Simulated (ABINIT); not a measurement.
TePd:

```xyz
4
Lattice="4.1521 0.0000 0.0000 -2.0760 3.5958 0.0000 0.0000 0.0000 5.6719" Properties=species:S:1:pos:R:3 pbc="T T T"
Te    2.0761    1.1986    4.2539
Te    0.0000    2.3972    1.4180
Pd    0.0000    0.0000    2.8359
Pd    0.0000    0.0000    0.0000
```

Base run:

```yaml
Program: ABINIT 10.8.3 (patched build)
Functional: RPBE
Potentials_or_basis: JTH PAW PBE v2.0
Cutoff: 626 eV
k_mesh: 7 × 7 × 5
Occupations: fermi-dirac, width 0.05 eV
Spin: no spin polarisation
```

Its results: band gap on the k mesh none (metal or under the smearing width); pressure 8.1 GPa.

**Question.** The run is repeated on the same cell with these changes: functional from RPBE to HCTH407. What comes out?

**Answer.** Band gap on the k mesh none (metal or under the smearing width); pressure 6.6 GPa.

Caveats: the PAW data sets were made with another functional, which shifts forces and pressure a little; spin-orbit coupling is left out, which moves the levels of the heavy elements.

Wall time of the runs with 4 atoms in the input: RPBE band structure, 4.5 min; HCTH407 band structure, 4.8 min. They ran on one thread of Intel Xeon 6975P-C (Granite Rapids). Launch command: `abinit run.abi > log 2>&1`. This isn't a like-for-like benchmark. The hosts were shared with other jobs.
